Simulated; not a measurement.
Crystal: MgCu2O3.

```xyz
6
Lattice="4.2265 0.0000 0.0000 0.0000 4.2265 0.0000 0.0000 0.0000 3.8544" Properties=species:S:1:pos:R:3 pbc="T T T"
Cu    2.1133    0.0000    1.9272
Cu    0.0000    2.1133    1.9272
Mg    0.0000    0.0000    0.0000
O     0.0000    0.0000    1.9272
O     2.1133    0.0000    0.0000
O     0.0000    2.1133    0.0000
```

The cell comes from a database or a generator and needn't be the stable form of this composition.

| Property | Result |
| --- | --- |
| Program | unnamed code |
| Task | single point |
| Functional | PBE |
| Potentials or basis | built-in PAW |
| Cutoff | 420 eV (not typed: the program's choice for these potentials) |
| k mesh | 6 × 6 × 7 |
| Occupations | fermi-dirac, width 0.05 eV |
| Spin | no spin polarisation |

On this cell: pressure 0.8 GPa; largest force under 0.003 eV/Å; band gap on the k mesh none (metal or under the smearing width).

The same run follows on a disturbed copy (atoms moved at random, drawn with an rms of 0.05 Å):

```xyz
6
Lattice="4.2265 0.0000 0.0000 0.0000 4.2265 0.0000 0.0000 0.0000 3.8544" Properties=species:S:1:pos:R:3 pbc="T T T"
Cu    2.1290    0.0042    1.9106
Cu   -0.0543    2.1250    1.9630
Mg   -0.0314    0.0253   -0.0218
O    -0.0194   -0.0035    1.9362
O     2.1021    0.0436    0.0304
O     0.0058    2.1120    0.0041
```

Q: What changes?

A: The energy (extrapolated to zero smearing) moves by +8.3 meV/atom; pressure 1.1 GPa; largest force 0.800 eV/Å; band gap on the k mesh none (metal or under the smearing width).

Forces in eV/Å, atoms in the order of the input:
```
Cu  -0.332  0.029  0.589
Cu   0.121 -0.024 -0.532
Mg   0.260 -0.102  0.750
O    0.115  0.031 -0.503
O   -0.052 -0.110 -0.661
O   -0.112  0.176  0.356
```

Stress tensor (GPa, compression positive):
```
 1.12  0.02  0.09
 0.02  1.10 -0.05
 0.09 -0.05  1.18
```

Caveats: the run has no spin polarisation; semilocal functionals often make such compounds metallic where correlation or magnetic order opens a gap, which also shifts bond lengths.

Run times: of two timed runs behind this (PBE single point; inputs of 6 atoms), the shorter needed 3.2 s of wall time and the longer 17 s, on 2 threads of Arm Neoverse V2. Launch command: `dft run input.yaml --threads 2 --pin off --max-ram 5120MiB --backend cpu --events-out ev --progress --plain --runs-dir out`. The hosts were shared, and the program was a development build.
